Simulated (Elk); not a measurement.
# YRh: Fourier components of the all-electron density

```
Y Rh
1.0
     3.41785    0.00000    0.00000
     0.00000    3.41785    0.00000
     0.00000    0.00000    3.41785
Y Rh
1 1
Direct
  0.50000 0.50000 0.50000
  0.00000 0.00000 0.00000
```

Atom numbers follow the list: Y1, Rh2.

Structure from Materials Project entry mp-191 (possibly hypothetical), not relaxed further.

Level of theory: DFT, PBE, all-electron APW+lo, Dirac cores, scalar-relativistic bands in Elk 11.2.3 with local patches.

Settings: a Γ-centred 8×8×8 k mesh, Fermi–Dirac smearing of 0.0816 eV, R·Kmax = 8 on the mean sphere radius, lmax = 10, no spin polarisation; no run of a second program bears this one out, and levels, gaps and moments can depend on Elk's basis and start.

|F| is in electrons for the cell listed above (2 atoms), for atoms at rest (no thermal factor, no anomalous dispersion); h k l refer to that cell's reciprocal vectors, one member of each set of equal d and |F|.

| h k l | count | d (Å) | sin θ/λ (1/Å) | F modulus (e) |
| --- | --- | --- | --- | --- |
| 1 0 0 | 6 | 3.4178 | 0.146 | 6.15 |
| 1 -1 0 | 12 | 2.4168 | 0.207 | 65.77 |
| 1 1 1 | 8 | 1.9733 | 0.253 | 4.49 |
| 0 0 2 | 6 | 1.7089 | 0.293 | ? |
| 1 2 0 | 24 | 1.5285 | 0.327 | 3.84 |
| 1 -2 1 | 24 | 1.3953 | 0.358 | 52.49 |
| 0 2 -2 | 12 | 1.2084 | 0.414 | 48.62 |
| 0 3 0 | 6 | 1.1393 | 0.439 | 3.05 |
| 1 -2 2 | 24 | 1.1393 | 0.439 | 3.14 |
| 3 1 0 | 24 | 1.0808 | 0.463 | 45.58 |
| 1 -3 1 | 24 | 1.0305 | 0.485 | 2.88 |
| 2 -2 -2 | 8 | 0.9866 | 0.507 | ? |
| 3 -2 0 | 24 | 0.9479 | 0.527 | 2.76 |
| 3 -1 -2 | 48 | 0.9135 | 0.547 | 41.33 |
| 0 4 0 | 6 | 0.8545 | 0.585 | ? |
| 2 -2 -3 | 24 | 0.8290 | 0.603 | 2.68 |
| 4 -1 0 | 24 | 0.8290 | 0.603 | 2.60 |
| 1 1 4 | 24 | 0.8056 | 0.621 | 38.12 |
| 3 0 3 | 12 | 0.8056 | 0.621 | 38.19 |
| 1 3 -3 | 24 | 0.7841 | 0.638 | 2.67 |

(1) Fill in the row 0 0 2.

(2) Fill in the row 2 -2 -2.

(3) Fill in the row 0 4 0.

(4) What is F(000)?

Results:

(1) |F| = 57.66 e.

(2) |F| = 43.34 e.

(3) |F| = 39.54 e.

(4) The number of electrons in the cell, 84.

Time and hardware: the Elk run behind this (2 atoms in its input) took 44 s of wall time on one thread (processor not recorded). The command was `OMP_NUM_THREADS=1 elk`.
